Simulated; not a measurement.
# Two structures of HfPt under several functionals

Plane-wave DFT with scalar-relativistic PAW potentials (420 eV, r2SCAN 500 eV). Each structure was relaxed within its symmetry at each level.
A. Pm-3m, 2 atoms in the computed cell, a = 3.315 Å; sites (symmetry × multiplicity) Hf m-3m × 1, Pt m-3m × 1
B. Cmcm, 4 atoms in the computed cell, a = 3.382 Å, b = 10.315 Å, c = 4.278 Å; sites (symmetry × multiplicity) Hf m2m × 4, Pt m2m × 4
(cells at r2SCAN)

Task: Does the choice of functional change which is lower?

Result:
```csv
level,E(B) − E(A) (meV/atom),V(A) (Å³/atom),V(B) (Å³/atom)
r2SCAN,-214,18.21,18.66
PBE,-165,18.52,19.00
PBEsol,-169,17.86,18.32
```

No: at every level B is lower; the difference varies by 49 meV/atom between levels.

Spin–orbit coupling is left out, which can shift energies with elements as heavy as these.

Time and hardware: 6 timed runs behind this needed 5.8 s to 12 min of wall time each (median 3.5 min), on 1 to 2 threads of various Arm Neoverse and Intel Xeon processors (where recorded). Some shared hosts; development build.
